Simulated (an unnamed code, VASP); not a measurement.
**H: VASP beside the unnamed code**

File INCAR:

```
PREC = Accurate
ENCUT = 600
EDIFF = 1E-6
ISMEAR = -1
SIGMA = 0.05
LREAL = False
LASPH = True
NELM = 60
ALGO = Normal
ISIF = 3
LWAVE = False
LCHARG = False
GGA = PS
IBRION = 2
NSW = 60
EDIFFG = -0.02
```

The input KPOINTS:

```
Automatic mesh
0
Gamma
  10 10 26
```

File POSCAR:

```
H
1.0
    2.6496387389      0.0000000000      0.0000000000
    0.0000000000      2.6496387389      0.0000000000
    0.0000000000      0.0000000000      0.9804929200
H
1
Direct
    0.0000000000      0.0000000000      0.5000000000
```

File input.yaml:

```yaml
crystal:
  lattice:
    - [2.6496387389, 0.0, 0.0]
    - [0.0, 2.6496387389, 0.0]
    - [0.0, 0.0, 0.98049292]
  atoms:
    - { symbol: H, position: [0.0, 0.0, 0.5] }
hamiltonian:
  xc: pbesol
  pseudopotentials: { kind: paw }
kpoints:
  mp_grid: { grid: [10, 10, 26] }
scf:
  occupations: { method: fermi_dirac, width: 0.05 }
output:
  forces: true
  stress: true
  eigenvalues: true
relax:
  f_tol: 0.01
  max_steps: 40
  cell: { stress_tol: 0.05 }
```

Alike in both runs: task relaxation of cell and atoms; functional PBEsol; k mesh 10 × 10 × 26; occupations fermi-dirac, width 0.05 eV; no spin polarisation.

```csv
,VASP,unnamed code
version,VASP 6.6.1,unnamed code
potentials or method,"VASP PAW PBE potentials, release 64 (H)",unnamed-code PAW
plane-wave cutoff (eV),600,420
valence electrons in the cell,1,1
```

VASP gave:

| Item | Value |
| --- | --- |
| gap on the k mesh at the Fermi level, each at its own relaxed structure (eV) | none |
| relaxed volume (Å³/atom) | 8.71 |
| relaxed cell length with the largest relative difference (Å) | 2.967 |
| energy change over the relaxation (meV/atom) | -7 |

Problem. Estimate the unnamed code's values.

Solution. gap on the k mesh at the Fermi level, each at its own relaxed structure (eV): none; relaxed volume (Å³/atom): 10.26; relaxed cell length with the largest relative difference (Å): 3.218; energy change over the relaxation (meV/atom): -11.

A gap of «none» marks a metal or a gap that the smearing closes. One of these differences is far larger than is usual between the two programs; its cause wasn't traced.

Caveats: the volume moved by over 15 %; the PAW data sets were made with another functional, which shifts forces and pressure a little (VASP); the plane-wave basis is chosen anew once the cell has moved, so the energies of steps on either side of that aren't comparable (unnamed code).

How long it took:

|  | VASP | unnamed code |
| --- | --- | --- |
| wall time | not given | 9 s |
| run on | 1 core | 2 threads |
| processor | AMD EPYC 9R45 (Zen 5) | Arm Neoverse V2 |
| launch command | `mpirun -np 1 vasp_std > vasp.out` | `dft run input.yaml --threads 2 --pin off --max-ram 5632MiB --backend cpu --events-out ev --progress --plain --runs-dir out` |

Each run was timed once on a host shared with other jobs, which can slow it. The unnamed code's time covers its whole relaxation, of 14 steps. The unnamed code was a development build.
